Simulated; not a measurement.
**MgGeP$_{2}$: what symmetry allows forces and stress to be**

```
Mg Ge P
1.0
     3.86214    0.05486   -0.07705
     0.05486    3.86214   -0.07705
    -0.11814   -0.11814    5.89323
Mg Ge P
1 1 2
Direct
  0.00229 0.99771 0.00000
  0.50261 0.49739 0.50000
  0.00284 0.50774 0.27340
  0.49226 0.99716 0.72660
```

Theory: DFT PBEsol, scalar-relativistic, plane waves, PAW.

Plane waves to 420 eV, a k mesh through Γ of 10×10×6 on the computed 4-atom cell and Gaussian smearing (0.05 eV); no spin polarisation.

This distorted cell has space group C2, with 2 operations.

Question: Without a calculation: in which directions can each atom feel a force?

Answer: A force must be left unchanged by every operation that keeps its atom in place, so it lies in the space that those operations leave fixed. Atoms that the group maps onto each other feel forces of one size.
| atom | site symmetry | operations at the site | equivalent to atom | allowed force (Cartesian) |
| --- | --- | --- | --- | --- |
| Mg1 | 2 | 2 | 1 | along (0.71, -0.71, 0.00) |
| Ge2 | 2 | 2 | 2 | along (0.71, -0.71, 0.00) |
| P3 | 1 | 1 | 3 | any direction |
| P4 | 1 | 1 | 3 | any direction |

That leaves 5 independent force components of 12, tied by 1 condition that the forces sum to zero, so 4 remain. A relaxation in this cell that keeps the symmetry moves the atoms in these directions alone.

Question: And the stress tensor?

Answer: It must be invariant under the point group, which leaves 4 independent components: xx = yy, yz = xz.

Question: Do the computed values obey this?

Answer: Yes. Forces (eV/Å):
```
Mg1  0.044 -0.044  0.000
Ge2  0.325 -0.325  0.000
P3  -0.431 -0.061 -0.402
P4   0.061  0.431  0.402
```

Stress (GPa, compression positive, xx yy zz yz xz xy): -0.36 -0.36 0.94 2.31 2.31 -0.37. The program imposes the same operations on density, forces and stress, so this confirms the analysis and is no independent test of the calculation.

Time and hardware: the PBEsol single point behind this (4 atoms in its input) took 14 s of wall time on one thread (processor not recorded). The program was a development build.
